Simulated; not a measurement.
## Compressing NaVS₂: a fit and a missing row

NaVS₂, P-3m1, a = 3.559 Å, c = 6.674 Å. The structure is a Materials Project entry; whether it is the stable form wasn't checked. The program: PBE, PAW, 420 eV, Γ-centred 15×15×6 mesh on 4 atoms, Gaussian smearing 0.10 eV; collinear spin, largest moment 1.7 μB. Shape and atoms are relaxed at each volume; pressure is positive in compression.

| V (Å³/atom) | P (GPa) |
| --- | --- |
| 16.107 | ? |
| 16.657 | 6.87 |
| 17.206 | 4.19 |
| 17.755 | 1.92 |
| 18.304 | 0.00 |
| 18.853 | -1.63 |
| 19.402 | -3.01 |
| 20.134 | -4.54 |

Take V0 = 18.304 Å³/atom, fit the third-order Birch–Murnaghan form to the other rows, and predict the missing pressure.

With the Eulerian strain f = ½[(V0/V)^(2/3) − 1] and y = P/[3f(1 + 2f)^(5/2)], the form is the line y = B0 + 1.5 B0 (B0′ − 4) f. Rows (f, y): 0.03244, 60.3; 0.02105, 59.9; 0.01025, 59.4; -0.00975, 58.5; -0.01905, 58.0; -0.03078, 57.6. Means f = 0.0006933, y = 58.950; Σ(Δf)² = 0.003003, ΣΔfΔy = 0.1324; the slope is their ratio. y = 58.92 + 44.10 f GPa, so B0 = 58.9 GPa and B0′ = 4 + 2 × (44.10)/(3 × 58.92) = 4.50. At V = 16.107, f = 0.04449, y = 60.88 and P = 10.06 GPa. The run gave 9.81 GPa, so the fit is 0.25 GPa too high, 1.7 % of the span of the series, against an rms of 0.003 GPa on the fitted rows. The row lies outside the fitted range. A fourth-order term fitted to the same rows gives P = 10.05 GPa at this row's volume (the line 10.06, the run 9.81), no gain.

The cell holds one magnetic atom, so it can only be ferromagnetic; an antiferromagnetic order may lie lower.

Cost: 8 runs of about 15 core-minutes in all, on Arm Neoverse V2 (shared hosts).